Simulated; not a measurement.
Runs of the program on LaSb. It takes space group Fm-3m (No. 225, cubic). The conventional cell has a = 6.490 Å, b = 6.490 Å, c = 6.490 Å, α = 90.00°, β = 90.00°, γ = 90.00°. Around La (site symmetry m-3m) lie 6 Sb at 3.25 Å. Sb (site symmetry m-3m) is surrounded by 6 La at 3.25 Å.

```csv
level,pressure (GPa),relaxed volume (Å³/atom)
RPBE,0.0,(a)
revPBE,0.0,(b)
PBEsol,0.0,33.62
LDA,0.0,32.82
BLYP,0.0,37.18
```

Alike in all rows: task relaxation of cell and atoms; potentials or basis all-electron LAPW, scalar-relativistic; no spin polarisation; cell relaxed; k mesh 7 × 7 × 7; smearing fermi-dirac 0.05 eV; basis error allowed 0.001 eV/atom.

Q: Estimate the missing entries.

A: (a) 36.14; (b) 35.85.

Runs at the PBE level aren't shown here.

Timing: 5 timed runs behind this (inputs of 2 atoms) took 9.6 to 14 s of wall time each (median 13 s), on 2 threads of Arm Neoverse V1 or Arm Neoverse V2. The hosts were shared, and the program was a development build.
